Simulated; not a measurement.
## ThH2

```
Th H
1.0
    -2.05000    2.05000    2.51500
     2.05000   -2.05000    2.51500
     2.05000    2.05000   -2.51500
Th H
1 2
Direct
  0.00000 0.00000 0.00000
  0.75000 0.25000 0.50000
  0.25000 0.75000 0.50000
```

Atom numbers follow the list: Th1, H2, H3.

The geometry is COD entry 2310939, unchecked; take it as a test cell.

No spin–orbit coupling, which matters for the heavy atoms here.

All numbers are computed: DFT, PBE, all-electron LAPW, scalar-relativistic; DFT, PBE, PAW with the program's default frozen-core files, scalar-relativistic.

For LAPW: a Γ-centred 9×9×9 k mesh, Fermi–Dirac smearing of 0.02 eV, basis error target 1 meV/atom, no spin polarisation. PAW takes a cutoff of 420 eV at this cell. The runs share mesh, smearing and spin set-up. Values come from LAPW unless marked.

```
Pressure at this cell                                                                                                  : -3.27 GPa
Band gap                                                                                                               : none at this level of theory (metallic, semimetallic, or a small gap that the functional closes)
Stress xx, yy, zz (compression positive)                                                                               : -3.32, -3.32, -3.17 GPa
Density of states at the Fermi level (0.2 eV bin)                                                                      : 0.89 states/eV per cell
Löwdin charges (with 0.04 e of the cell spilling out of the atomic basis, so their sizes and signs hang on that basis) : Th1 0.27, H2 -0.12 e
Bader charges (from the PAW run)                                                                                       : Th1 +1.50, H2 -0.75 e
Volume per atom                                                                                                        : 14.09 Å³
```

Of two timed runs behind this (inputs of 3 atoms), the shorter took 16 s of wall time and the longer 17 s, on one thread (processor not recorded). The program was a development build.
